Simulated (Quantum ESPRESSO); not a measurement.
The system is BiBrO.

```
CELL_PARAMETERS angstrom
3.91600 0.00000 0.00000
0.00000 3.91600 0.00000
0.00000 0.00000 8.07700
ATOMIC_POSITIONS crystal
Bi 0.50000 0.00000 0.84600
Bi 0.00000 0.50000 0.15400
Br 0.50000 0.00000 0.34700
Br 0.00000 0.50000 0.65300
O 0.50000 0.50000 0.00000
O 0.00000 0.00000 0.00000
```

Base run:

```yaml
Program: Quantum ESPRESSO 7.5
Functional: AM05
Potentials_or_basis: PseudoDojo 0.4.1 SR PBE standard
Cutoff: 1143 eV
Density_cutoff: 4572 eV
k_mesh: 4 × 4 × 2, shifted
Occupations: fermi-dirac, width 0.05 eV
Spin: no spin polarisation
```

Its results: pressure 1.2 GPa; largest force 0.209 eV/Å; electronic dielectric tensor (diagonal) 7.33, 7.33, 5.58.

Q: The run is repeated on the same cell with these changes: functional from AM05 to WC. What comes out?

A: Pressure 0.7 GPa; largest force 0.284 eV/Å; electronic dielectric tensor (diagonal) 7.41, 7.41, 5.67.

Caveats: the potentials were made for another functional, which shifts forces and pressure.

Timing: of two timed runs behind this (inputs of 6 atoms), the shorter took 15 min of wall time and the longer 16 min, on one thread of Intel Xeon at 2.5 GHz (Skylake/Cascade Lake). The hosts were shared, so the times are rough.
